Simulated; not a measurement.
MgO: pressure against volume scale

Free energy against uniform scaling of the volume at fixed shape and fractions; periodic cell, basis, potentials, k mesh and filling as listed. The results are calculated, by an electronic-structure code.

The cell before it is scaled or strained (space group P-6m2, No. 187):
```
MgO
1.0
      2.9380     0.0000     0.0000
     -1.4690     2.5444     0.0000
      0.0000     0.0000     2.6797
Mg O
1 1
Direct
  0.00000 0.00000 0.00000
  0.33333 0.66667 0.50000
```

Settings of every row: functional r2SCAN; dispersion none; potentials PAW; wave cutoff 550 eV; density cutoff 2200 eV; k mesh 12x12x8; k shift 0x0x0; occupations fixed; smearing width 0 eV; spin none.

Limits: the cell comes from a prototype or a list of computed structures and needn't be the stable phase.

| row | volume scale | V (Å³/atom) | pressure (GPa) | energy above lowest point (meV/atom) |
| --- | --- | --- | --- | --- |
| 1 | 0.92 | 9.215 | 8 | 10.2 |
| 2 | 0.9467 | 9.482 | 2.96 | 1.2 |
| 3 | 0.9733 | 9.749 | ? | ? |
| 4 | 1 | 10.016 | -5.22 | 5.6 |
| 5 | 1.0267 | 10.283 | -8.53 | 17.1 |
| 6 | 1.0533 | 10.55 | -11.41 | 33.8 |
| 7 | 1.08 | 10.817 | -13.91 | 55 |

Question: what pressure should row 3 give?

Worked fit of pressure. Take u = (V_r/V)^(2/3) − 1 with V_r = 10.149 Å³ an atom, which is twice the finite (Eulerian) strain; such expansions in the strain, on which the Birch-Murnaghan equation of state is built, carry the rest volume and the bulk modulus. The shown rows have u = 0.06648, 0.04636, 0.00883, -0.00871, -0.0255, -0.04161. Least squares give pressure = −6.927 + 188.59 × u + 514.8 × u² + 387 × u³ GPa; a parabola predicts inner rows, each left out in turn, worse (root mean square 0.019 against 0.0036 GPa). All shown rows lie on it to the printed digit. The pressure vanishes at u = 0.0336, or V = 9.659 Å³ an atom, and there the bulk modulus at fixed shape and fractions is B = −V dP/dV = (2/3)(1 + u) dP/du = 155 GPa. Letting shape and atoms relax would as a rule lower it, by much in layered, chain or molecular crystals. The withheld row has u = 0.02717, so the fit gives −6.927 + 188.59 × (0.02717) + 514.8 × (0.02717)² + 387 × (0.02717)³ = -1.42 GPa.

The calculation gave -1.42 GPa. The fit meets it to the printed digit.

The other values of row 3: energy above lowest point 0 meV/atom.

Time and hardware: 7 timed runs behind this (inputs of 2 atoms) took 3.5 to 4.7 s of wall time each (median 4 s), on one thread of Intel Xeon at 2.3 GHz. The hosts were shared, and the program was a development build.
